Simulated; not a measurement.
## ZnS with indium replacing Zn — gradients around a point defect

Defect: indium replacing Zn, cell charge +1, 32 atoms; a supercell of ZnS (space group P6_3mc) built from a structure deposited in the COD, with all atoms left at the host's positions.

Space group P3m1 (No. 156); a = 7.6454, c = 12.5200 Å, γ = 120.00°.

| site | Wyckoff | site symmetry | x | y | z |
| --- | --- | --- | --- | --- | --- |
| Zn1 | 3d | .m. | 0.8333 | 0.6667 | 0.0000 |
| Zn3 | 1b | 3m. | 0.3333 | 0.6667 | 0.0000 |
| Zn5 | 3d | .m. | 0.8333 | 0.6667 | 0.5000 |
| Zn7 | 1b | 3m. | 0.3333 | 0.6667 | 0.5000 |
| In | 1a | 3m. | 0.0000 | 0.0000 | 0.2500 |
| Zn10 | 3d | .m. | 0.0000 | 0.5000 | 0.2500 |
| Zn13 | 3d | .m. | 0.1667 | 0.8333 | 0.7500 |
| Zn16 | 1c | 3m. | 0.6667 | 0.3333 | 0.7500 |
| S17 | 3d | .m. | 0.8333 | 0.6667 | 0.1875 |
| S19 | 1b | 3m. | 0.3333 | 0.6667 | 0.1875 |
| S21 | 3d | .m. | 0.8333 | 0.6667 | 0.6875 |
| S23 | 1b | 3m. | 0.3333 | 0.6667 | 0.6875 |
| S25 | 1a | 3m. | 0.0000 | 0.0000 | 0.4375 |
| S26 | 3d | .m. | 0.0000 | 0.5000 | 0.4375 |
| S29 | 3d | .m. | 0.1667 | 0.8333 | 0.9375 |
| S32 | 1c | 3m. | 0.6667 | 0.3333 | 0.9375 |

One atom of each set is listed.

The numbers come from a DFT calculation (PBE, plane waves and PAW, scalar-relativistic, 420 eV cutoff, Γ-centred 3×3×2 k-points, Fermi–Dirac smearing 0.01 eV, cell charge +1).

Conventions: |V_zz| ≥ |V_yy| ≥ |V_xx|, η = (V_xx − V_yy)/V_zz, C_Q = eQV_zz/h.

Moments used: Q(115In) = 772.0 mb; Q(33S) = -69.40 mb; Q(67Zn) = 122.0 mb.

The last gradient column comes from a run on the pure host: its own cell of 8 atoms at the same lattice, PBE, 10×10×3 k-points, atoms as given. Small differences can come from the two k-meshes.

Task: What gradients do the nuclei at and around the defect feel?

Result: The run is not spin-polarised.

```
site  atoms alike  distance (Å)  to the next image (Å)  V_zz (10²¹ V/m²)     η  C_Q (MHz)  V_zz (η) in the pure host
  In            1          0.00                   7.65             -0.89  0.00      -16.6            Zn 0.007 (0.00)
 S17            3          2.34                   5.89              3.79  0.26      -6.36               0.098 (0.00)
 S25            1          2.35                   8.00              4.13  0.00      -6.94                0.18 (0.00)
Zn10            3          3.82                   3.82             -1.37  0.46      -4.04               0.007 (0.00)
 Zn1            3          3.83                   6.63              1.75  0.15       5.16                0.18 (0.00)
 Zn5            3          3.83                   6.63              1.09  0.28       3.21                0.18 (0.00)
 S23            1          7.03                   7.03              0.69  0.00      -1.16               0.098 (0.00)
Zn16            1          7.66                   7.66              0.48  0.00       1.42               0.007 (0.00)
```

The nearest sites are listed, then the nearest (where missing) and the farthest of each element: 8 of 16 sites, with |V_zz| up to 1.30 on the others.

Against the pure host, among the host's own atoms, the gradient tensor moves most on S25 at 2.35 Å, by 3.96 along its most changed direction (V_zz from 0.18 to 4.13); on Zn16, the farthest listed (7.66 Å), it moves by 0.47. On S17 and Zn5 the largest value lies along another axis than in the host, so the two V_zz can't be compared directly.

The impurity has 4 S at 2.34–2.35 Å.

The defect repeats with the cell of 32 atoms, so it feels its images. Zn10, S23 and Zn16 lie about as near to a second image as to the first, so V_zz and η there (zeros too) aren't those beside a lone defect. A uniform background compensates the cell's charge. Without spin–orbit coupling (the program notes it for In) the gradients can shift by some per cent, and by up to a factor of two, as the program warns. The neighbours have not yet relaxed around the defect (largest force 1.7 eV/Å), and relaxing can change the values around it severalfold.

Cost: of two timed runs behind this (inputs of 8 to 32 atoms), the shorter needed 47 s of wall time and the longer 82 s, on one thread of Arm Neoverse N1 or Intel Xeon Platinum 8488C (Sapphire Rapids). Launch command: `dft run input.yaml --threads 1 --pin off --max-ram 3072MiB --backend cpu --events-out ev --progress --plain --runs-dir out`. The machines were shared, and the program was a development build.
